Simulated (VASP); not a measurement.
Write the native input for VASP 6.6.1 that does the following.

```
Task                   : relaxation of cell and atoms
Functional             : PBEsol
Potentials or basis    : VASP PAW PBE potentials, release 64 (Zr_sv, Se)
Cutoff                 : 600 eV
k mesh                 : 6 × 8 × 4
Occupations            : gaussian, width 0.03 eV
Spin                   : no spin polarisation
Further INCAR settings : ALGO = Normal; EDIFF = 1e-06; IBRION = 2; EDIFFG = -0.01; NSW = 90; ISIF = 3
```

The structure of ZrSe3 lies in POSCAR:

```
ZrSe3
1.0
    5.4109000000      0.0000000000      0.0000000000
    0.0000000000      3.7488000000      0.0000000000
   -1.2294209091      0.0000000000      9.3636349901
Zr Se
2 6
Direct
    0.2850000000      0.2500000000      0.6560000000
    0.7150000000      0.7500000000      0.3440000000
    0.7620000000      0.2500000000      0.5540000000
    0.2380000000      0.7500000000      0.4460000000
    0.4560000000      0.2500000000      0.1740000000
    0.5440000000      0.7500000000      0.8260000000
    0.8880000000      0.2500000000      0.1690000000
    0.1120000000      0.7500000000      0.8310000000
```

The input as run:

INCAR

```
SYSTEM = ZrSe3
ALGO     = Normal         ! electronic algorithm
EDIFF    = 1E-6           ! SCF threshold, eV
EDIFFG   = -0.01          ! ionic threshold
ENCUT    = 600            ! plane-wave cutoff, eV
GGA      = PS             ! functional
IBRION   = 2              ! ionic algorithm
ISIF     = 3              ! what is computed and relaxed
ISMEAR   = 0              ! smearing method
KPAR     = 4            
LASPH    = .True.         ! aspherical terms in the spheres
LCHARG   = .False.        ! write CHGCAR
LREAL    = .False.        ! projectors in reciprocal space
LWAVE    = .False.        ! write WAVECAR
NELM     = 80             ! most SCF steps
NSW      = 90             ! ionic steps
PREC     = Accurate       ! precision mode
SIGMA    = 0.03           ! smearing width, eV
```

KPOINTS

```
k-points
0
Gamma
  6 8 4
  0 0 0
```

Potentials or basis: VASP PAW PBE potentials, release 64 (Zr_sv, Se).

The run is started by

```bash
$ cat potpaw_PBE.64/Zr_sv/POTCAR potpaw_PBE.64/Se/POTCAR > POTCAR
$ mpirun -np 4 vasp_std > vasp.out
```

Results of the run:

```json
{
 "Relaxed volume": "23.41 Å³/atom",
 "Relaxed cell": "a = 5.352 Å, b = 3.724 Å, c = 9.472 Å, α = 90.00°, β = 97.36°, γ = 90.00°",
 "Space group after relaxing (to 0.05 Å)": "P2_1/m (No. 11)",
 "Energy gained by relaxing": "3.2 meV/atom",
 "Ionic steps": "12",
 "Pressure after relaxing": "0.0 GPa",
 "Largest force after relaxing": "0.006 eV/Å",
 "Band gap on the k mesh": "none (metal or under the smearing width)"
}
```

Caveat: the PAW data sets were made with another functional, which shifts forces and pressure a little; this functional lacks dispersion, which binds the layers, so the pressure and a relaxed spacing across them are unreliable.

Run time: 18 min on 4 MPI ranks on Intel(R) Xeon(R) Platinum 8259CL CPU @ 2.50GHz (Skylake/Cascade Lake), with other jobs on the host, peak memory 0.69 GiB a rank.
